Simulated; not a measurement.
## CdTe under compression: one row to predict

It was relaxed at this level from a Materials Project cell.

All numbers below come from an electronic-structure code, DFT PBE, scalar-relativistic, plane waves, PAW. The final run on the 4-atom cell used 420 eV, a Γ-centred 6×6×4 mesh, 0.02 eV smearing and no spin polarisation.

```
Cd Te
1.0
     4.67673    0.00000    0.00000
    -2.33837    4.05017    0.00000
     0.00000    0.00000    7.66549
Cd Te
2 2
Direct
  0.33333 0.66667 0.00022
  0.66667 0.33333 0.50022
  0.33333 0.66667 0.37478
  0.66667 0.33333 0.87478
```

The cell was set to several volumes, with shape and atoms relaxed at each where symmetry leaves them free. Pressure is positive in compression, and energies count from the lowest row.

| row | V (Å³/atom) | P (GPa) | ΔE (meV/atom) | gap on mesh (eV) |
| --- | --- | --- | --- | --- |
| 1 | 31.943 | 6.01 | 71.9 | 1.01 |
| 2 | 33.032 | 4.09 | 37.8 | 0.90 |
| 3 | 34.121 | ? | ? | ? |
| 4 | 35.210 | 1.12 | 3.6 | 0.71 |
| 5 | 36.299 | -0.02 | 0.0 | 0.61 |
| 6 | 37.388 | -0.98 | 3.5 | 0.52 |
| 7 | 38.477 | -1.79 | 13.0 | 0.44 |
| 8 | 39.929 | -2.67 | 33.4 | 0.33 |

Problem. Find B = −V·ΔP/ΔV from rows 4 and 6 and from rows 1 and 2, and from the two its slope B′ and its value B0 at zero pressure.

Solution. Rows 4 and 6 give −(35.210 + 37.388)/2 × (-0.98 − (1.12))/(37.388 − 35.210) = 35.0 GPa at a mean pressure of 0.07 GPa. Rows 1 and 2 give −(31.943 + 33.032)/2 × (4.09 − (6.01))/(33.032 − 31.943) = 57.3 GPa at a mean pressure of 5.05 GPa. So B′ = (57.3 − 35.0)/(5.05 − (0.07)) = 4.48 and B0 = 35.0 − 4.48 × (0.07) = 34.7 GPa. A third-order Birch–Murnaghan fit to all the energies gives B0 = 34.9 GPa and B′ = 4.7.

Problem. Estimate the pressure and energy of row 3.

Solution. From row 5, V0 = 36.299 × (1 + (-0.02)/34.7) = 36.278 Å³/atom. Murnaghan's form P = (B0/B′)·[(V0/V)^B′ − 1] gives (34.7/4.48) × [(36.278/34.121)^4.48 − 1] = 2.45 GPa; the computed pressure is 2.47 GPa, so the estimate is off by -0.02 GPa. The work of compression from row 4, with the mean of the two pressures, gives ΔE = 3.6 + (2.45 + 1.12)/2 × (35.210 − 34.121)/160.2 × 1000 = 15.7 meV/atom (1 eV/Å³ = 160.2 GPa); the computed value is 15.7 meV/atom.

Problem. Fit the gap against pressure through the other rows and estimate it at the computed pressure of row 3.

Solution. Over the 7 rows the mean pressure is 0.8229 GPa and the mean gap is 0.646 eV. The sums of products of deviations are S_xx = 60.66 and S_xy = 4.636, so the slope is 4.636/60.66 = 0.07643 (r = 0.99, rms misfit 0.03 eV). At 2.47 GPa the line gives 0.646 + (0.07643) × (2.47 − 0.8229) = 0.77 eV. The computed value is 0.80 eV, so the line is off by -0.03 eV, no more than the largest miss among the fitted rows (0.05 eV).

These runs have no spin–orbit coupling, which can matter for Te. Kohn–Sham gaps at this level usually fall short of measured ones. The missing spin–orbit coupling can work the other way here. All volumes keep the k mesh of the relaxed cell. A later test with randomly moved atoms came back to the same energy, though modes that don't fit the test's cell weren't probed.

The gap widens at every step of compression, as expected for a tetrahedral semiconductor with a direct gap at Γ. The conduction-band edge there is an antibonding mix of cation and anion s states, which shorter bonds push up faster than the Te p-like valence edge. The straight line's miss at row 3 is systematic rather than scatter. The gap is closer to linear in volume than in pressure, and because the crystal stiffens, each further GPa removes less volume and opens the gap less.

The bulk modulus of about 35 GPa is lower than experiment gives for CdTe, and the equilibrium volume is too large. Both fit PBE's usual underbinding in heavier semiconductors, so the pressure assigned to a given volume is probably shifted too.

The smooth equation of state describes the wurtzite form only. CdTe normally adopts zinc blende and transforms to denser, more highly coordinated structures at modest pressure, so the most compressed rows probably describe a metastable crystal.

Wall times with 4 atoms in the input, where recorded: PBE fixed-volume relaxation (7 runs), 33 to 53 s each; PBE cell relaxation, 2.3 min. They ran on one thread of Intel Xeon at 2.5 GHz (Skylake/Cascade Lake). Launch command: `dft run input.yaml --threads 1 --pin off --max-ram 2560MiB --backend cpu --events-out ev --progress --plain --runs-dir out`. This isn't a like-for-like benchmark. The hosts were shared, so the times are rough. The program was a development build.
